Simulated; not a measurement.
## Zn2SeS under changes of volume

One of the cells (21.098 Å³/atom); the others are scaled copies at fixed shape and fractional positions:

```
Se Zn S
1.0
     3.90929    0.00000    0.00000
     0.00000    3.90929    0.00000
     0.00000    0.00000    5.52212
Se Zn S
1 2 1
Direct
  0.00000 0.00000 0.50000
  0.00000 0.50000 0.23694
  0.50000 0.00000 0.76306
  0.50000 0.50000 0.00000
```

The cell comes from a database or a generator and needn't be the stable form of this composition.

| Quantity | Value |
| --- | --- |
| Program | unnamed code |
| Functional | PBE |
| Potentials or basis | built-in PAW |
| Cutoff | 420 eV (not typed: the program's choice for these potentials) |
| k mesh | 7 × 7 × 5 |
| Occupations | fermi-dirac, width 0.05 eV |
| Spin | no spin polarisation |

| volume (Å³/atom) | energy over the lowest point (meV/atom) | pressure (GPa) | gap on the mesh (eV) | largest force (eV/Å) |
| --- | --- | --- | --- | --- |
| 19.832 | 41.52 | 7.4 | 1.86 | 0.052 |
| 20.254 | 24.66 | 5.5 | 1.78 | 0.038 |
| 20.676 | 12.53 | 3.8 | 1.70 | 0.026 |
| 21.098 | 4.66 | 2.2 | 1.61 | 0.014 |
| 21.520 | ? | ? | ? | ? |
| 21.942 | 0.00 | -0.4 | 1.46 | 0.006 |
| 22.364 | 2.49 | -1.5 | 1.38 | 0.014 |

Task: What does the run at 21.520 Å³/atom give?

Result: Energy over the lowest point 0.61 meV/atom; pressure 0.9 GPa; gap on the mesh 1.54 eV; largest force 0.004 eV/Å.

Worked out: A Birch-Murnaghan fit of order 3 (a polynomial in V^(-2/3)) to the other rows has its minimum at 21.81 Å³/atom with B0 = V·E''(V) = 63 GPa and B' = 4.4 at fixed shape and positions, which overstates the stiffness. It gives 0.61 meV/atom at 21.520 Å³/atom, against the run's 0.61, and -dE/dV = 0.9 GPa, against 0.9. A straight line through the other rows of the gap, of slope -4 eV per unit of ln V (its deformation potential), gives 1.54 eV, against the run's 1.54.

Energies are extrapolated to zero smearing.

Caveats: odd divisions of the mesh miss points on the zone boundary, where band edges often lie, so the gap on the mesh can be too wide.

Spin-orbit coupling on Se is left out.

Timing: 7 timed runs behind this (PBE single point; inputs of 4 atoms) took 3.4 to 5.4 s of wall time each (median 3.5 s), on 2 threads of Arm Neoverse V2. Launch command: `dft run input.yaml --threads 2 --pin off --max-ram 5120MiB --backend cpu --events-out ev --progress --plain --runs-dir out`. The hosts were shared with other jobs. The program was a development build.
